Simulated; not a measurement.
# Sr2BBrN2: the cell at several levels of theory

The task here is to estimate one member of a computed series from the others.

Program: an electronic-structure code. PAW datasets, plane waves, zero pressure. No spin polarisation and no zero-point or thermal motion.

### The structure to begin with

Space group R-3m (No. 166), trigonal; conventional cell a = 4.149 Å, c = 26.687 Å, 22.11 Å³ an atom. Near Sr stand 3 N at 2.53 Å and 3 Br at 3.31 Å; near B stand 2 N at 1.35 Å; near Br stand 6 Sr at 3.31 Å; near N stand 1 B at 1.35 Å.

Structure file:

```
Sr B Br N
1.0
     2.07460    1.19777    8.89582
    -2.07460    1.19777    8.89582
     0.00000   -2.39554    8.89582
Sr B Br N
2 1 1 2
Direct
  0.24783 0.24783 0.24783
  0.75216 0.75216 0.75216
  0.50000 0.50000 0.50000
  0.00000 0.00000 0.00000
  0.44942 0.44942 0.44942
  0.55058 0.55058 0.55058
```

Set-up of the first run:

Input file input.yaml:

```yaml
crystal:
  lattice:
    - [2.0745990931, 1.1977703449, 8.8958219735]
    - [-2.0745990931, 1.1977703449, 8.8958219735]
    - [0.0, -2.3955406897, 8.8958219735]
  atoms:
    - { symbol: Sr, position: [0.247835, 0.247835, 0.247835] }
    - { symbol: Sr, position: [0.752165, 0.752165, 0.752165] }
    - { symbol: B, position: [0.5, 0.5, 0.5] }
    - { symbol: Br, position: [0.0, 0.0, 0.0] }
    - { symbol: "N", position: [0.449422, 0.449422, 0.449422] }
    - { symbol: "N", position: [0.550578, 0.550578, 0.550578] }
kpoints:
  mp_grid: { grid: [6, 6, 6] }
hamiltonian:
  xc: pbe
scf:
  occupations: { method: fermi_dirac, width: 0.02 }
relax:
  f_tol: 0.005
  cell: {}
```

Command:

```console
$ dft run input.yaml --threads 4 --pin off --max-ram 5529MiB --backend cpu --events-out ev --progress --plain --runs-dir out
```

Among the steps run: Relaxing with PBE; Relaxing with r2SCAN; PBEsol: cell and atoms; Relaxation with LDA.

One table of the session follows, with a row left open; its other results are not shown here.

It belongs to the step «The cells side by side». 

```
 level  a (Å)   c (Å)  volume (Å³/atom)
   PBE      ?       ?                 ?
r2SCAN  4.121  26.591            21.731
PBEsol  4.079  26.397            21.127
   LDA  4.026  26.034            20.301
```

**Question.** Estimate the row for PBE.

**Answer.** a (Å): 4.137; c (Å): 26.880; volume (Å³/atom): 22.138. In the column «a (Å)» it is the highest.

In words: The first relaxation changed the volume by +0.1 % from the start. The volume runs from LDA (least) to PBE (most), a spread of 9.0 %, or 2.9 % in length if all axes shared it alike.

Wall time of the runs with 6 atoms in the input: PBE relaxation, 9.5 s; LDA relaxation, 13 s; PBEsol relaxation, 15 s; r2SCAN relaxation, 26 s. They ran on 4 threads of Arm Neoverse V1. The times give a sense of scale, and aren't a controlled comparison. The hosts were shared with other jobs. The program was a development build.
